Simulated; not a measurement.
HfTe2: single point with PBE

The system is HfTe2.

```
Hf Te
1.0
     3.99240    0.00000    0.00000
    -1.99620    3.45752    0.00000
     0.00000    0.00000    7.03236
Hf Te
1 2
Cartesian
  0.0000 0.0000 0.0000
  1.9962 1.1525 5.2933
  0.0000 2.3050 1.7391
```

The cell is a database's computed one.

| Quantity | Value |
| --- | --- |
| Program | unnamed code |
| Task | single point |
| Functional | PBE |
| Potentials or basis | built-in PAW |
| Cutoff | 420 eV (not typed: the program's choice for these potentials) |
| k mesh | 8 × 8 × 4 |
| Occupations | gaussian, width 0.011 eV |
| Spin | no spin polarisation |

The pressure is 0.7 GPa, the largest force is 0.223 eV/Å and the band gap on the k mesh is none (metal or under the smearing width).

Forces in eV/Å, atoms in the order of the input:
```
Hf   0.000  0.000  0.000
Te   0.000  0.000 -0.223
Te   0.000  0.000  0.223
```

Stress tensor (GPa, compression positive):
```
0.27 0.00 0.00
0.00 0.27 0.00
0.00 0.00 1.48
```

Levels at points of the mesh, in eV from the Fermi level:
```
             k point  band 25  band 26  band 27  band 28  band 29  band 30  band 31  band 32  band 33  band 34
  (0.00, 0.00, 0.00)    -2.25    -2.25    -0.28     0.25     0.25     0.81     0.83     0.83     3.94     3.94
 (0.00, 0.00, -0.50)    -2.24    -2.22    -2.22     0.12     0.12     0.82     0.82     1.28     4.25     4.25
 (0.00, -0.50, 0.00)    -3.51    -2.66    -2.39    -2.26    -1.33     0.07     2.28     2.29     3.37     4.54
(0.00, -0.50, -0.50)    -3.96    -2.63    -2.39    -1.40    -1.10    -0.12     2.28     2.30     3.73     3.88
```

It took 12 s on 2 threads of Intel(R) Xeon(R) Processor @ 2.50GHz (Skylake/Cascade Lake) (shared host), peak memory 0.45 GiB.

Caveat: this functional lacks dispersion, which binds the layers, so the pressure and a relaxed spacing across them are unreliable. The run has no spin-orbit coupling, so splittings on Hf, Te are missing.
